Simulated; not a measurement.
CsAu under changes of volume

One of the cells (38.600 Å³/atom); the others are scaled copies at fixed shape and fractional positions:

```
CELL_PARAMETERS angstrom
4.25800 0.00000 0.00000
0.00000 4.25800 0.00000
0.00000 0.00000 4.25800
ATOMIC_POSITIONS crystal
Au 0.00000 0.00000 0.00000
Cs 0.50000 0.50000 0.50000
```

| Item | Value |
| --- | --- |
| Program | unnamed code |
| Functional | PBE |
| Potentials or basis | all-electron LAPW, scalar-relativistic |
| Cutoff | 133 eV (chosen from the basis error) |
| Basis error allowed | 0.0005 eV/atom |
| k mesh | 6 × 6 × 6 |
| Occupations | fermi-dirac, width 0.05 eV |
| Spin | no spin polarisation |

```tsv
volume (Å³/atom)	energy over the lowest point (meV/atom)	pressure (GPa)	gap on the mesh (eV)
36.284	?	?	?
37.056	21.26	1.7	0.91
37.828	14.12	1.3	0.94
38.600	8.58	1.0	0.97
39.372	4.48	0.7	1.00
40.144	1.67	0.5	1.03
40.916	0.00	0.2	1.05
```

Task: What does the run at 36.284 Å³/atom give?

Result: Energy over the lowest point 30.20 meV/atom; pressure 2.1 GPa; gap on the mesh 0.88 eV.

Worked out: A Birch-Murnaghan fit of order 3 (a polynomial in V^(-2/3)) to the other rows has its minimum at 41.82 Å³/atom, just outside them, with B0 = V·E''(V) = 10.1 GPa and B' = 5.0. It gives 30.20 meV/atom at 36.284 Å³/atom, against the run's 30.20, and -dE/dV = 2.1 GPa, against 2.1. A straight line through the other rows of the gap, of slope 1.44 eV per unit of ln V, extrapolates to 0.88 eV, against the run's 0.88.

Energies are extrapolated to zero smearing.

Caveats: spin-orbit coupling is left out, which moves the levels of the heavy elements.

A mesh can miss the band edges.

Cost: 7 timed runs behind this (PBE single point; inputs of 2 atoms) took 16 to 19 s of wall time each (median 18 s), on one thread of Intel Xeon at 2.5 GHz (Skylake/Cascade Lake). Launch command: `dft run input.yaml --threads 1 --pin off --max-ram 3072MiB --backend cpu --events-out ev --progress --plain --runs-dir out`. The hosts were shared with other jobs. The program was a development build.
